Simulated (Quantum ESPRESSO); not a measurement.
The system is TiPt.

```
Pt Ti
1.0
     3.19200    0.00000    0.00000
     0.00000    3.19200    0.00000
     0.00000    0.00000    3.19200
Pt Ti
1 1
Direct
  0.00000 0.00000 0.00000
  0.50000 0.50000 0.50000
```

- Program: Quantum ESPRESSO 7.5
- Task: single point
- Functional: PBE
- Potentials or basis: SSSP 1.3 efficiency PBE
- Cutoff: 748 eV
- Density cutoff: 5987 eV
- k mesh: 8 × 8 × 8
- Occupations: fermi-dirac, width 0.05 eV
- Spin: no spin polarisation

On this cell: pressure -2.3 GPa; largest force zero by symmetry; band gap on the k mesh none (metal or under the smearing width).

The same run follows on a disturbed copy (atoms moved at random, drawn with an rms of 0.05 Å):

```
Pt Ti
1.0
     3.19200    0.00000    0.00000
     0.00000    3.19200    0.00000
     0.00000    0.00000    3.19200
Pt Ti
1 1
Direct
  0.99665 0.01319 0.99677
  0.48754 0.51089 0.48628
```

**Question.** What changes?

**Answer.** The energy (extrapolated to zero smearing) moves by +1.3 meV/atom; pressure -2.2 GPa; largest force 0.109 eV/Å; band gap on the k mesh none (metal or under the smearing width).

Forces on the atoms (eV/Å):
```
Pt  -0.070 -0.018 -0.081
Ti   0.070  0.018  0.081
```

Of two timed runs behind this (PBE single point; inputs of 2 atoms), the shorter needed 32 s of wall time and the longer 2.9 min, on one thread of Arm Neoverse V1. Launch command: `OMP_NUM_THREADS=1 pw.x -in pw.in > pw.out`. The hosts were shared, so the times are rough.
